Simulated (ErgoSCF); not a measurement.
# Two attempts at C4H6 (SMILES C1=CCC1)

Wanted: a single-point energy of C4H6, UHSE(Ergo)/6-31G* (spherical functions).

The results are computed with ErgoSCF 3.8.

3 further runs of the same task are left out: 2 that didn't finish, 1 set aside as unsound or not needed.

**What was measured.**

From NIST CCCBDB, for the gas: dipole moment 0.13 D.

The results are compared with them further down.

**1. The molecule**

C4H6 has 10 atoms, charge 0, and is taken as a singlet. SMILES: `C1=CCC1`. The shape is that of a PBE0-D4/def2-TZVP optimisation.

Bond lengths: C1–C2 1.334 Å, C2–C3 1.508 Å, C1–C4 1.508 Å, C3–C4 1.558 Å, C1–H5 1.084 Å, C2–H6 1.084 Å, C3–H7 1.093 Å, C3–H8 1.094 Å, C4–H9 1.093 Å, C4–H10 1.094 Å. Some angles: C1–C2–C3 94.3°, C2–C1–C4 94.3°, C2–C3–C4 85.7°, C1–C4–C3 85.7°, C1–C2–H6 133.5°, C3–C2–H6 132.2°, C2–C1–H5 133.5°, C4–C1–H5 132.2°, C2–C3–H7 115.8°, C2–C3–H8 115.8°.

**2. Try one**

File mol.xyz:

```xyz
10

C     -0.330000     1.010500    -0.386400
C     -1.095000     0.121800     0.249600
C      0.015700    -0.884200     0.415100
C      0.909300     0.154000    -0.327900
H     -0.516400     1.994800    -0.800900
H     -2.137500     0.111500     0.547000
H     -0.118800    -1.833400    -0.110700
H      0.317500    -1.095900     1.444600
H      1.737300     0.553600     0.264000
H      1.301000    -0.184000    -1.291300
```

On the command line:

```
$ ergo -m mol.xyz -e 'set_nthreads(1)' -e 'charge = 0' -e 'scf.max_number_of_iterations = 82' -e 'tmpdir = "."' -e 'basis = "6-1G*"' -e 'scf.force_unrestricted = 1' -e 'scf.use_diagonalization = 1' -e 'scf.starting_guess_disturbance = 0.05' -e 'scf.output_mulliken_pop = 1' -e 'run "HSE"'
```

Output:

```text
INMA ERGO version 3.8
INMA  charge := 0
INMA  max_number_of_iterations := 82
INMA  basis := 6-1G*
INMA Basis really set to 6-1G*
INMA  force_unrestricted := 1
INMA  use_diagonalization := 1
INMA  starting_guess_disturbance := 0.05
INMA  output_mulliken_pop := 1
INMA running HSE
ERIN error opening file '6-1G*'
ERIN error in read_basisset_file for standard basis set.
ERMA error in basisInfo->add_basisfuncs_for_molecule for main basis set, Basis='6-1G*'
```

Standard output:

```text
line 1: RUN failed
line 1: Aborted.
```

It took 0.38 s on 1 thread of Arm Neoverse V1, shared host; peak memory 0.26 GiB.

**3. What went wrong**

The program refused the input.

The telling line is `ERMA error in basisInfo->add_basisfuncs_for_molecule for main basis set, Basis='6-1G*'`. Cause: the input names a basis that the program doesn't know. To mend it: basis set 6-31G* in place of 6-1G*.

**4. Second attempt**

File molecule.xyz:

```xyz
10

C     -0.330000     1.010500    -0.386400
C     -1.095000     0.121800     0.249600
C      0.015700    -0.884200     0.415100
C      0.909300     0.154000    -0.327900
H     -0.516400     1.994800    -0.800900
H     -2.137500     0.111500     0.547000
H     -0.118800    -1.833400    -0.110700
H      0.317500    -1.095900     1.444600
H      1.737300     0.553600     0.264000
H      1.301000    -0.184000    -1.291300
```

The basis set 6-31G* is read from a file made from the Basis Set Exchange's data (not shown).

On the command line:

```
$ ergo -m molecule.xyz -e 'set_nthreads(1)' -e 'scf.force_unrestricted = 1' -e 'basis = "6-31G*"' -e 'scf.output_mulliken_pop = 1' -e 'charge = 0' -e 'scf.max_number_of_iterations = 100' -e 'scf.starting_guess_disturbance = 0.05' -e 'tmpdir = "."' -e 'scf.use_diagonalization = 1' -e 'run "HSE"'
```

Output:

```text
[...]
INSC SCF_general constructor, number of basis functions: 68
[...]
INSC Energy   1 =        -65.31248248355
[...]
INDE E_LUMO =          0.01355325657
[...]
INSC Energy  24 =       -156.06512756100  ( diff     -0.000000000003240 )
[...]
RESC CONVERGED after  24 iterations.
RESC FINAL ENERGY:       -156.06512756100
RESC FINAL <S2> =          0.00000000000
[...]
INSC SCF: dipole_moment_x [atomic units] =       0.03873805
INSC SCF: dipole_moment_y [atomic units] =      -0.03072220
INSC SCF: dipole_moment_z [atomic units] =       0.00369494
[...]
```

Wall time 56 s (1 thread of Arm Neoverse V1, shared host); peak memory 0.26 GiB.

**5. What came out**

Level: UHSE(Ergo)/6-31G* (spherical functions).

| quantity | value |
| --- | --- |
| total energy | -156.06513 Eh |
| dipole moment | 0.13 D |

Mulliken charges run from -0.36 on C4 to +0.17 on H7. The measured dipole moment is 0.13 D (NIST CCCBDB); the computed value is within 0.01 D.
